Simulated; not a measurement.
Calculated 17O NMR of the central transition for Ba6Y2Ti4O17

Cell: a Materials Project structure (computed, not necessarily an observed phase).

Space group P6_3/mmc (No. 194); a = 6.0023, c = 30.0197 Å, γ = 120.00°.

| site | Wyckoff | site symmetry | x | y | z |
| --- | --- | --- | --- | --- | --- |
| Ba1 | 4f | 3m. | 0.3333 | 0.6667 | 0.3155 |
| Ba3 | 4f | 3m. | 0.3333 | 0.6667 | 0.9104 |
| Ba7 | 2a | -3m. | 0.0000 | 0.0000 | 0.0000 |
| Ba10 | 2b | -6m2 | 0.0000 | 0.0000 | 0.7500 |
| Y | 4e | 3m. | 0.0000 | 0.0000 | 0.1269 |
| Ti17 | 4f | 3m. | 0.3333 | 0.6667 | 0.7962 |
| Ti21 | 4f | 3m. | 0.3333 | 0.6667 | 0.0547 |
| O25 | 6h | mm2 | 0.9632 | 0.4816 | 0.2500 |
| O31 | 12k | .m. | 0.1758 | 0.8242 | 0.8303 |
| O43 | 12k | .m. | 0.8318 | 0.1682 | 0.9226 |
| O49 | 4f | 3m. | 0.6667 | 0.3333 | 0.4956 |

One atom of each set is listed.

Level of theory: DFT, PBE, plane waves and PAW, scalar-relativistic, 420 eV cutoff, Γ-centred 4×4×1 k-points, Fermi–Dirac smearing 0.02 eV.

17O has I = 5/2 and Q = -25.58 mb (Pyykkö 2018); at 16.4 T its Larmor frequency is ν₀ = 94.7 MHz. Only the quadrupole interaction is simulated: positions count from each site's isotropic chemical shift, and J coupling is left out, as are shift anisotropy and dipolar coupling, which fast spinning averages.

Task: What does the 17O spectrum (fast magic-angle spinning) show for each site?

Result: 

```json
{"site": "O25", "first shell": "2 Ti at 2.07 Å, angle 84°; also 4 Ba at 2.75–3.01 Å", "C_Q (MHz)": "1.03", "η": "0.98", "P_Q (MHz)": "1.18", "δ_QIS (ppm)": "-0.936", "breadth (kHz)": "0.195"}
{"site": "O31", "first shell": "1 Ti at 1.93 Å, 1 Y at 2.24 Å, angle 177°; also 4 Ba at 2.91–3.04 Å", "C_Q (MHz)": "0.510", "η": "0.31", "P_Q (MHz)": "0.518", "δ_QIS (ppm)": "-0.179", "breadth (kHz)": "0.0390"}
{"site": "O43", "first shell": "1 Ti at 1.85 Å, 1 Y at 2.29 Å, angle 161°; also 3 Ba at 2.91–3.02 Å", "C_Q (MHz)": "-0.534", "η": "0.61", "P_Q (MHz)": "0.565", "δ_QIS (ppm)": "-0.214", "breadth (kHz)": "0.0468"}
{"site": "O49", "first shell": "1 Ti at 1.78 Å; also 1 Ba at 2.56 Å", "C_Q (MHz)": "0.970", "η": "0.00", "P_Q (MHz)": "0.970", "δ_QIS (ppm)": "-0.629", "breadth (kHz)": "0.128"}
```

δ_QIS = −(ν_Q²/30ν₀²)[I(I+1) − 3/4](1 + η²/3) × 10⁶ ppm with ν_Q = 3|C_Q|/[2I(2I−1)]; it falls as 1/B₀² in ppm, and the breadth as 1/B₀ in kHz.

An axis of threefold or higher order runs through O49, so V_zz lies along it and η is zero.

Without spin–orbit coupling (the program notes it for Y) the gradients can shift by some per cent, and by up to a factor of two, as the program warns.

The run behind this (58 atoms in its input) took 78 s of wall time on one thread of Intel Xeon Gold 6455B (Sapphire Rapids). Command: `dft run input.yaml --threads 1 --pin off --max-ram 3072MiB --backend cpu --events-out ev --progress --plain --runs-dir out`. The host was shared, so the time is rough. The program was a development build.
